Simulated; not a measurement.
## Relaxing SrTiO3

These are results of an electronic-structure code, DFT PBE+U, scalar-relativistic, plane waves, PAW, not measurements. (420 eV cutoff, 8×8×8 k-mesh, Gaussian smearing of 0.02 eV, no spin polarisation, U_eff Ti 4.0 eV on d shells)

What was changed: biaxial strain in the a-b plane, c and atoms relaxed: -3.0 %.

Command:

```bash
dft run input.yaml --threads 1 --pin off --max-ram 2560MiB --backend cpu --events-out ev --progress --plain --runs-dir out
```

Input:

```yaml
crystal:
  lattice:
    - [3.8287159294, 0.0, 0.0]
    - [0.0, 3.8287159294, 0.0]
    - [0.0, 0.0, 4.0181781609]
  atoms:
    - { symbol: Sr, position: [0.0, 0.0, 0.0] }
    - { symbol: Ti, position: [0.5, 0.5, 0.5] }
    - { symbol: O, position: [0.5, 0.0, 0.5] }
    - { symbol: O, position: [0.5, 0.5, 0.0] }
    - { symbol: O, position: [0.0, 0.5, 0.5] }
basis:
  ecutwfc: 420
kpoints:
  mp_grid: { grid: [8, 8, 8] }
hamiltonian:
  xc: pbe
  hubbard: { sites: [{ species: Ti, l: d, u_eff: 4.0 }] }
scf:
  occupations: { method: gaussian, width: 0.02 }
output:
  forces: true
  stress: true
  eigenvalues: true
  write_density: true
  write_potential: true
  elf: true
  volumetric_format: npy
relax:
  adjacent_minimum: "off"
  f_tol: 0.008
  max_steps: 40
  cell: { stress_tol: 0.015, fix: [a, b, gamma] }
```

F is the free energy. Steps run on the plane waves of an earlier cell, but the last one, and at times one on the way, on a freshly chosen basis, so a repeated geometry can differ a little in energy. The held parts of the cell keep their stress, so P needn't end at zero.

Steps:

```csv
step,F − F(1) (eV),largest force component (eV/Å),V (Å³/atom),P (GPa)
1,0.0000,0.000,11.781,8.65
2,0.0000,0.000,11.801,8.33
3,0.0001,0.000,11.815,8.12
4,-0.0005,0.000,11.815,8.14
5,-0.0005,0.000,11.817,8.12
6,-0.0005,0.000,11.817,8.12
```

Relaxed structure:

```cif
data_structure
_symmetry_space_group_name_H-M 'P 1'
_symmetry_Int_Tables_number 1
_cell_length_a 3.8287
_cell_length_b 3.8287
_cell_length_c 4.0306
_cell_angle_alpha 90.000
_cell_angle_beta 90.000
_cell_angle_gamma 90.000
_cell_volume 59.08
loop_
_atom_site_label
_atom_site_type_symbol
_atom_site_fract_x
_atom_site_fract_y
_atom_site_fract_z
_atom_site_occupancy
Sr1 Sr 0.00000 0.00000 0.00000 1
Ti1 Ti 0.50000 0.50000 0.50000 1
O1 O 0.50000 0.00000 0.50000 1
O2 O 0.50000 0.50000 0.00000 1
O3 O 0.00000 0.50000 0.50000 1
```

It takes space group P4/mmm (No. 123, tetragonal). The conventional cell has a = 3.829 Å, b = 3.829 Å, c = 4.031 Å, α = 90.00°, β = 90.00°, γ = 90.00°. Sr (site symmetry 4/mmm) is surrounded by 12 O at 2.71 to 2.78 Å. Ti (site symmetry 4/mmm) is surrounded by 6 O at 1.91 to 2.02 Å. Around O (site symmetry mmm) lie 2 Ti at 1.91 Å. O (site symmetry 4/mmm) is surrounded by 2 Ti at 2.02 Å.

The run converged. The run took 20 s on 1 thread of AMD EPYC 9R45 96-Core Processor (Zen 5), on a shared host, peak memory 0.54 GiB.